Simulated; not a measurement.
Charge transition levels of the O on the S site in ZnS, term by term

Method: DFT PBE, scalar-relativistic, plane waves, PAW. Settings: 420 eV cutoff, 2×2×2 k-mesh, shifted by half a step, Gaussian smearing of 0.01 eV, collinear spin in charge +1, -1 alone.

Host crystal, relaxed:

```
CELL_PARAMETERS angstrom
0.00000 2.72115 2.72115
2.72115 0.00000 2.72115
2.72115 2.72115 0.00000
ATOMIC_POSITIONS crystal
Zn 0.00000 0.00000 0.00000
S 0.25000 0.25000 0.25000
```

The O on the S site was set at (0.250, 0.250, 0.250) of the host cell, in a supercell of 32 sites (645 Å³), relaxed at fixed cell in each charge q. The host's Kohn–Sham gap is 2.02 eV and its static dielectric constant 9.4 (mean). For each charge: the supercell's free energy over the neutral one with q electrons exchanged at the valence band top, F(q) − F(0) + qE_v; the image-charge term; and the term that aligns the potential far from the defect with the host's.

```json
{"q": "+1", "F(q) − F(0) + qE_v (eV)": "0.593", "image charge (eV)": "0.257", "alignment (eV)": "-0.378"}
{"q": "0", "F(q) − F(0) + qE_v (eV)": "0.000", "image charge (eV)": "0.000", "alignment (eV)": "0.000"}
{"q": "-1", "F(q) − F(0) + qE_v (eV)": "2.305", "image charge (eV)": "0.257", "alignment (eV)": "0.087"}
```

Problem. Add the terms and find the levels between neighbouring charges, ε(q/q′) = [A(q′) − A(q)]/(q − q′), with and without the two corrections.

Solution. A(q): 0.472 eV for +1, 0.000 eV for 0, 2.649 eV for -1.
| level | corrected (eV over E_v) | uncorrected (eV) |
| --- | --- | --- |
| (+1/0) | -0.47 | -0.59 |
| (0/-1) | 2.65 | 2.31 |

As a check, a point charge in a simple cubic cell of this volume has q²αe²/(2εL) = 0.252 q² eV (e² = 14.40 eV Å, α = 2.837, L = 8.64 Å); the shape of the real cell can change it somewhat. The term grows as q², so it pushes donor levels down and acceptor levels up. The program doubts the alignment for q = +1, -1, so levels beside it are uncertain by about that term.

Problem. Which of these charges is lowest with the Fermi level at the valence band top, at mid-gap and at the conduction band bottom?

Solution. The line A(q) + qE_F that lies lowest gives the charge: 0 at E_F = 0.00 eV, 0 at E_F = 1.01 eV, 0 at E_F = 2.02 eV. (+1/0) and (0/-1) fall outside this Kohn–Sham gap, so the change of charge isn't reached within it; the real gap is usually wider and may hold a localised level, while a level that comes from a carrier in the host's bands only marks the band edge and moves with it. In charge +1, -1 the cell has partly filled levels, from a carrier spread over the host's bands, a defect level that the small cell broadens into a band, or a degenerate defect level that the symmetric start can't split, so the levels beside it are doubtful. In charge +1 the extra carrier may sit in the host's bands, sampled away from their edge; a term of -0.47 eV would put the level beside it at that edge (it also undoes corrections that don't apply to a spread carrier) and isn't included above. In charge -1 the extra carrier may sit in the host's bands, sampled away from their edge; a term of -0.63 eV would put the level beside it at that edge (it also undoes corrections that don't apply to a spread carrier) and isn't included above. Charges beyond those computed could lie lower near the band edges.

Problem. The neutral defect forms at -0.53 eV with atoms taken from and returned to the elements. What are the formation energies at those three Fermi levels, and what share of sites would hold the defect at 1200 K with E_F at mid-gap, if the host still stood at that temperature?

Solution. E_f = E_f(0) + A(q) + qE_F = -0.53, -0.53, -0.53 eV. With E_f this low the dilute formula fails: it would go in as a solid solution, not as isolated defects, or these chemical potentials lie outside the host's range of stability. Both elements stand at their elemental potentials, a limit that the host or competing compounds often put out of reach. The small cell and the narrow Kohn–Sham gap leave errors of tenths of an eV or more.

Run times: 7 of the runs behind this (inputs of 2 to 32 atoms) took 10 to 67 s of wall time each (median 39 s), on 1 to 10 threads of various Arm Neoverse and Intel Xeon processors (where recorded). Of these: PBE single point, 16 s on 4 threads; PBE relaxation (3 runs), 47 to 67 s each on 4 threads. Launch command of the longest: `dft run input.yaml --threads 4 --pin off --max-ram 6144MiB --backend cpu --events-out ev --progress --plain --runs-dir out`. Each time covers all that its run computed. Some machines were shared, so the times are rough. The program was a development build.
